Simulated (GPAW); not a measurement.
# CdTe (F-43m) in GPAW: notebook

The runs below take CdTe through band structure, equation of state, with MS2, mBEEF, vdW-DF-cx, revPBE+D3(BJ).

All numbers are computed with GPAW 26.7.0; they aren't measurements. Logs are shortened: lines on timing, memory, paths and dates and some standing lists are left out, and cuts for length are marked. The log counts tension as positive stress, the text compression.

**Measured values to compare with.**

From a printed reference work, data compilation, for a bulk crystal of CdTe at 0 K: band gap 1.607 eV.

“Multiscale insight into the Cd1-xZnxTe vibrational-mechanical properties -- High-pressure experiments and ab initio calculations”, 2023, arxiv:2306.14539 quotes, for a powder of CdTe: bulk modulus 42 ± 2 GPa.

The results are compared with them further down.

**1. The structure**

Symmetry: F-43m, No. 216, cubic system. Conventional cell: a = 6.410 Å, b = 6.410 Å, c = 6.410 Å, α = 90.00°, β = 90.00°, γ = 90.00°. Around Te (site symmetry -43m) lie 4 Cd at 2.78 Å. Cd (site symmetry -43m) is surrounded by 4 Te at 2.78 Å.

**2. Band structure, MS2, spin-orbit coupling, no magnetisation**

run.py reads:

```python
import numpy as np
from ase import Atoms
from ase.dft.bandgap import bandgap
from ase.io import write
from ase.units import GPa
from gpaw import GPAW, PW
from gpaw.spinorbit import soc_eigenstates

atoms = Atoms(['Te', 'Cd'],
              cell=[[0.0, 3.205, 3.205],
                    [3.205, 0.0, 3.205],
                    [3.205, 3.205, 0.0]],
              scaled_positions=[[0.75, 0.75, 0.75],
                                [0.0, 0.0, 0.0]],
              pbc=True)

calc = GPAW(mode=PW(600),
            xc='MGGA_X_MS2+GGA_C_REGTPSS',
            kpts={'size': (6, 6, 6), 'gamma': True},
            occupations={'name': 'fermi-dirac', 'width': 0.05},
            nbands=18,
            convergence={'density': 1e-05, 'energy': 1e-05},
            maxiter=150,
            txt='gpaw.txt')
atoms.calc = calc
energy = atoms.get_potential_energy()
forces = atoms.get_forces()
stress = atoms.get_stress()
calc.write('gs.gpw')
write('result.traj', atoms)
print(f'Energy: {energy:.6f} eV')
print('Forces (eV/A):')
print(forces.round(4))
print('Stress (GPa):', (stress / GPa).round(3))
print('Fermi level:', round(calc.get_fermi_level(), 4), 'eV')
print(f'Gap: {bandgap(calc)[0]:.4f} eV, direct: {bandgap(calc, direct=True)[0]:.4f} eV')

path = atoms.cell.bandpath('GXWKGLUWLK,UX', npoints=60, eps=1e-4)
bs_calc = calc.fixed_density(kpts=path, symmetry='off', nbands=31,
                             convergence={'bands': 'CBM+6.0', 'eigenstates': 1e-6}, txt='bands.txt')
bs = bs_calc.band_structure()
bs.write('bs.json')
print(f'Gap on the path: {bandgap(bs_calc)[0]:.4f} eV')

soc = soc_eigenstates(bs_calc, theta=90, phi=45, ignore_xc_potential=True)
np.savetxt('soc_bands.dat', soc.eigenvalues(), fmt='%.4f')
mesh = soc_eigenstates('gs.gpw', theta=90, phi=45, ignore_xc_potential=True)
np.savetxt('soc_mesh.dat', mesh.eigenvalues(), fmt='%.4f')
print('Fermi level with spin-orbit coupling:', round(mesh.fermi_level, 4), 'eV')
```

Potentials or basis: GPAW PAW data sets (gpaw-data 1.2.1), pw.

The run is started by

```console
$ OMP_NUM_THREADS=1 python run.py
```

gpaw.txt:

```text
__  _  _
 | _ |_)|_||  |
 |__||  | ||/\| - 26.7.0

Input parameters:
  mode=PW(ecut=600.0),
  convergence={'density': 1e-05, 'energy': 1e-05},
  kpts=MonkhorstPack(size=(6, 6, 6), gamma=True),
  maxiter=150,
  nbands=18,
  occupations=Occupations(name='fermi-dirac', width=0.05),
  xc=XC(name='MGGA_X_MS2+GGA_C_REGTPSS')

Diagonalizing LCAO Hamiltonian
Converting LCAO to pw mode

                      Te

       Cd

Atoms  # Å, Bohr magnetons
|   | symbol |        x |        y |        z |    initial magnetic moments |
|---|--------|----------|----------|----------|-----------------------------|
| 0 |     Te | 4.807500 | 4.807500 | 4.807500 | ( 0.0000,  0.0000,  0.0000) |
| 1 |     Cd | 0.000000 | 0.000000 | 0.000000 | ( 0.0000,  0.0000,  0.0000) |

Unit cell  # Å
| periodic |        x |        y |        z |  lengths |    angles |
|----------|----------|----------|----------|----------|-----------|
|      yes | 0.000000 | 3.205000 | 3.205000 | 4.532554 | 60.000000 |
|      yes | 3.205000 | 0.000000 | 3.205000 | 4.532554 | 60.000000 |
|      yes | 3.205000 | 3.205000 | 0.000000 | 4.532554 | 60.000000 |

Number of symmetries: 24
Symmetry operations  # r_c * U_cc + t_c -> r_c
|    | kind |            matrix            |
|----|------|------------------------------|
|  0 |  E   |  1, 0, 0,  0, 1, 0,  0, 0, 1 |
|  1 |  σ   |  1, 0, 0,  0, 0, 1,  0, 1, 0 |
|  2 |  σ   |  1, 0,-1,  0, 1,-1,  0, 0,-1 |
|  3 |  C3  |  1, 0,-1,  0, 0,-1,  0, 1,-1 |
|  4 |  C3  |  1,-1, 0,  0,-1, 1,  0,-1, 0 |
|  5 |  σ   |  1,-1, 0,  0,-1, 0,  0,-1, 1 |
|  6 |  σ   |  0, 1, 0,  1, 0, 0,  0, 0, 1 |
|  7 |  C3  |  0, 1, 0,  0, 0, 1,  1, 0, 0 |
|  8 |  C2  |  0, 1,-1,  1, 0,-1,  0, 0,-1 |
|  9 |  S4  |  0, 1,-1,  0, 0,-1,  1, 0,-1 |
| 10 |  C3  |  0, 0, 1,  1, 0, 0,  0, 1, 0 |
| 11 |  σ   |  0, 0, 1,  0, 1, 0,  1, 0, 0 |
| 12 |  S4  |  0, 0,-1,  1, 0,-1,  0, 1,-1 |
| 13 |  C3  |  0, 0,-1,  0, 1,-1,  1, 0,-1 |
| 14 |  S4  |  0,-1, 1,  1,-1, 0,  0,-1, 0 |
| 15 |  C2  |  0,-1, 1,  0,-1, 0,  1,-1, 0 |
| 16 |  C3  |  0,-1, 0,  1,-1, 0,  0,-1, 1 |
| 17 |  S4  |  0,-1, 0,  0,-1, 1,  1,-1, 0 |
| 18 |  S4  | -1, 1, 0, -1, 0, 1, -1, 0, 0 |
| 19 |  C3  | -1, 1, 0, -1, 0, 0, -1, 0, 1 |
| 20 |  C3  | -1, 0, 1, -1, 1, 0, -1, 0, 0 |
| 21 |  S4  | -1, 0, 1, -1, 0, 0, -1, 1, 0 |
| 22 |  σ   | -1, 0, 0, -1, 1, 0, -1, 0, 1 |
| 23 |  C2  | -1, 0, 0, -1, 0, 1, -1, 1, 0 |

BZ-sampling:
  Number of BZ points: 216
  Number of IBZ points: 16

  Monkhorst-Pack size: [6, 6, 6]
  Monkhorst-Pack shift: [0.08333333333333333, 0.08333333333333333, 0.08333333333333333]

K-points  # in reciprocal-cell coordinates
|     |                                coordinates |     weight |
|-----|--------------------------------------------|------------|
|   0 | (  0.00000000,   0.00000000,   0.00000000) | 0.00462963 |
|   1 | (  0.16666667,   0.16666667,   0.00000000) | 0.02777778 |
|   2 | (  0.16666667,   0.16666667,   0.16666667) | 0.03703704 |
|   3 | (  0.33333333,   0.16666667,   0.16666667) | 0.05555556 |
|   4 | (  0.33333333,   0.33333333,  -0.33333333) | 0.05555556 |
|   5 | (  0.33333333,   0.33333333,   0.00000000) | 0.02777778 |
|   6 | (  0.33333333,   0.33333333,   0.16666667) | 0.11111111 |
|   7 | (  0.33333333,   0.33333333,   0.33333333) | 0.03703704 |
|   8 | (  0.50000000,   0.33333333,  -0.33333333) | 0.11111111 |
|   9 | (  0.50000000,   0.33333333,  -0.16666667) | 0.05555556 |
| ... |                                            |            |
|  15 | (  0.50000000,   0.50000000,   0.50000000) | 0.01851852 |

Plane wave coefficients: 2215
Cutoff: 600.0 eV

Spin-components: 1 (collinear spins)
Bands:           18
Projectors:      11
Spin-degeneracy: 2
Datatype:        complex128

Parallelization:
  kpt:    1
  domain: 1
  band:   1

Density:
  Valence electrons: 18.0
  Components: 1
  Grid points: [27 27 27]
  Charge: 0.0  # |e|

Potential:
  Grid points: [27 27 27]

species:
  Te:
    name:    Tellurium
    Z:       52.0
    valence: 6
    core:    46
    charge:  0.0  # [|e|]
    compensation charges:
      type: gauss
      rc: 0.36  # [Å]
      lmax: 2
    cutoffs:
      filter: 2.09  # [Å]
      core: 3.17  # [Å]
    projectors
    | kind |    occ | energy [eV] | rcut [Å] |
    |------|--------|-------------|----------|
    |   5s |  2.000 |     -15.089 |    1.180 |
    |   5p |  4.000 |      -5.955 |    1.196 |
    |    s |        |      12.123 |    1.180 |
    |    p |        |      21.256 |    1.196 |
    |    d |        |       0.000 |    1.238 |

    Using partial waves for Te as LCAO basis

  Cd:
    name:    Cadmium
    Z:       48.0
    valence: 12
    core:    36
    charge:  0.0  # [|e|]
    compensation charges:
      type: gauss
      rc: 0.38  # [Å]
      lmax: 2
    cutoffs:
      filter: 2.12  # [Å]
      core: 2.62  # [Å]
    projectors
    | kind |    occ | energy [eV] | rcut [Å] |
    |------|--------|-------------|----------|
    |   5s |  2.000 |      -5.655 |    1.191 |
    |   5p |  0.000 |      -1.186 |    1.228 |
    |   4d | 10.000 |     -11.739 |    1.164 |
    |    s |        |      21.556 |    1.191 |
    |    p |        |      26.026 |    1.228 |
    |    d |        |      15.473 |    1.164 |

    Using partial waves for Cd as LCAO basis

Reference energy: -336963.801770  # eV

eigensolver:
  PPCG
  Converge bands: occupied
  niter=2

density mixing:
  MSR1-Mixer
  Pratt-step length: 0.05
  Maximum mixing coefficient: 0.75
  Old densities: 10
  SVD Regularization: 0.005
  Good broyden scale: 1.0
  Trust region scale: 1.0
  Backstep threshold: 4.0
  History deletion threshold: 6.0
  Fourier metric: weight=20.0, sigma=0.015

occupation numbers:
  Fermi-Dirac:
    width: 0.0500  # eV

poisson solver:
  ecut: 4800.0  # eV

xc functional:
  name: MGGA_X_MS2+GGA_C_REGTPSS with 2 nearest neighbor stencil

convergence criteria:
[... 6 lines left out ...]
|iter     | |      energy | eigst |  dens |
|---------|-|-------------|-------|-------|
|iter:   1| |    2.420764 | +0.13 |       |
|iter:   2| |    7.809516 | -0.54 | -1.19 |
|iter:   3| |    7.877443 | -2.41 | -1.30 |
|iter:   4| |    7.929501 | -2.40 | -1.39 |
|iter:   5| |    7.928167 | -2.45 | -1.54 |
|iter:   6| |    7.923770 | -3.36 | -1.75 |
|iter:   7| |    7.923273 | -3.86 | -2.33 |
|iter:   8| |    7.923228 | -5.22 | -3.03 |
|iter:   9| |    7.923221c| -6.07 | -3.33 |
|iter:  10| |    7.923221c| -7.02 | -3.62 |
|iter:  11| |    7.923222c| -7.63c| -3.69 |
|iter:  12| |    7.923224c| -7.04 | -3.77 |
|iter:  13| |    7.923224c| -7.42c| -4.22 |
|iter:  14| |    7.923224c| -7.80c| -5.14c|

Converged in 14 steps
Energy contributions relative to reference atoms: (reference = -336963.801770)

Energy contributions:
  Kinetic:          10.956689
  Coulomb:          -8.995238
  Zero:             -0.087547
  External:          0.000000
  Xc:                6.049319
  Entropy:          -0.000000
  Spinorbit:         0.000000
  ----------------------------
  Free energy:       7.923223
  Extrapolated:      7.923224

dipole moment: (-16.416489, -16.416489, -16.416489)  # |e|*Ang

Fermi level: 4.527
Eigenvalues  # (at kpt = [0.000, 0.000, 0.000])
| band index |      eig [eV] | occ [0-2] |
|------------|---------------|-----------|
|          0 |        -7.440 |     2.000 |
|          1 |        -4.474 |     2.000 |
|          2 |        -4.474 |     2.000 |
|          3 |        -4.474 |     2.000 |
|          4 |        -4.169 |     2.000 |
|          5 |        -4.169 |     2.000 |
[... 10 lines left out ...]
|         16 |        14.082 |     0.000 |
|         17 |        14.082 |     0.000 |

Gap: 1.121 eV
Transition (v -> c):
  (s=0, k=0, n=8, [0.00, 0.00, 0.00]) -> (s=0, k=0, n=9, [0.00, 0.00, 0.00])
No difference between direct/indirect transitions

Forces  # eV/Ang
|       x |        y |       z |
|---------|----------|---------|
| 0.00000 |  0.00000 | 0.00000 |  # Te   0
| 0.00000 | -0.00000 | 0.00000 |  # Cd   1

Stress tensor  # eV/Ang^3
|         x |         y |         z |
|-----------|-----------|-----------|
| -0.010990 | -0.000000 | -0.000000 |
| -0.000000 | -0.010990 |  0.000000 |
| -0.000000 |  0.000000 | -0.010990 |

# Writing to gs.gpw (mode='')
```

Wall time 3.3 min (1 thread of Arm Neoverse V1, shared host); peak memory 0.46 GiB.

What came out:

```yaml
Free_energy: 7.9232 eV
Pressure: 1.8 GPa
Band_gap_on_the_k_mesh: 0.81 eV, direct
Band_gap_along_the_path: 0.82 eV, direct
```

Levels at the corners of the path, in eV from the valence-band top:
```tsv
point	band 16	band 17	band 18	band 19	band 20	band 21
Γ	0.00	0.00	0.00	0.82	0.82	4.09
X	-2.52	-2.15	-2.15	2.23	2.23	2.47
W	-2.65	-2.64	-2.62	4.00	4.36	4.45
K	-2.95	-1.98	-1.94	2.63	2.65	4.26
Γ	0.00	0.00	0.00	0.82	0.82	4.09
L	-1.44	-0.87	-0.87	1.72	1.72	4.86
U	-2.95	-1.98	-1.94	2.63	2.65	4.26
W	-2.65	-2.64	-2.62	4.00	4.36	4.45
L	-1.44	-0.87	-0.87	1.72	1.72	4.86
K	-2.95	-1.98	-1.94	2.63	2.65	4.26
U	-2.95	-1.98	-1.94	2.63	2.65	4.26
X	-2.52	-2.15	-2.15	2.23	2.23	2.47
```

Caveat: spin-orbit coupling was added after a scalar SCF, so levels and gaps hold it while energy, forces, pressure and moments don't; this program's spin-orbit splittings come out too wide for heavy elements; the PAW data sets were made with another functional, which shifts forces and pressure a little.

**3. Equation of state, mBEEF**

run.py reads:

```python
from ase.eos import EquationOfState
from ase.io import Trajectory, read
from ase.units import GPa
from gpaw import GPAW, PW

atoms = read('CdTe.xyz')

traj = Trajectory('eos.traj', 'w')
volumes, energies = [], []
for x in [0.94, 0.96, 0.98, 1.0, 1.02, 1.04, 1.06]:
    a = atoms.copy()
    a.set_cell(atoms.cell * x**(1 / 3), scale_atoms=True)
    calc = GPAW(mode=PW(600),
                xc='mBEEF',
                kpts={'size': (6, 6, 6), 'gamma': True},
                occupations={'name': 'fermi-dirac', 'width': 0.05},
                nbands=18,
                convergence={'density': 1e-05, 'energy': 1e-05},
                maxiter=150,
                txt=f'eos-{x:.2f}.txt')
    a.calc = calc
    energies.append(a.get_potential_energy(force_consistent=True))
    volumes.append(a.get_volume())
    p = -a.get_stress()[:3].mean() / GPa
    calc.write(f'eos-{x:.2f}.gpw')
    traj.write(a)
    print(f'{x:.2f} {volumes[-1]:10.4f} A^3 {energies[-1]:14.6f} eV {p:9.3f} GPa', flush=True)

v0, e0, B = EquationOfState(volumes, energies, eos='birchmurnaghan').fit()
print(f'V0 = {v0:.4f} A^3, E0 = {e0:.6f} eV, B0 = {B / GPa:.2f} GPa')
```

CdTe.xyz reads:

```xyz
2
Lattice="0.0000000000 3.2050000000 3.2050000000 3.2050000000 0.0000000000 3.2050000000 3.2050000000 3.2050000000 0.0000000000" Properties=species:S:1:pos:R:3 pbc="T T T"
Te     4.8075000000      4.8075000000      4.8075000000
Cd     0.0000000000      0.0000000000      0.0000000000
```

Potentials or basis: GPAW PAW data sets (gpaw-data 1.2.1), pw.

The run is started by

```console
$ OMP_NUM_THREADS=1 python run.py
```

It took 7.2 min on 1 thread of Arm Neoverse V1, shared host; peak memory 1 GiB.

It converged, with:

- Equilibrium volume: 35.17 Å³/atom (rough: see the caveat)
- Bulk modulus: 36 GPa (rough)

Energy against volume, from the lowest point:
```tsv
volume (Å³/atom)	energy (meV/atom)
30.947	72.88
31.605	49.88
32.263	31.86
32.922	18.26
33.580	8.69
34.239	2.72
34.897	0.00
```

Caveat: the minimum lies near or beyond the end of the volumes run; the PAW data sets were made with another functional, which shifts forces and pressure a little. Spin-orbit coupling is left out, which matters for the levels of Te.

(Part 1 of 2 ends here.)
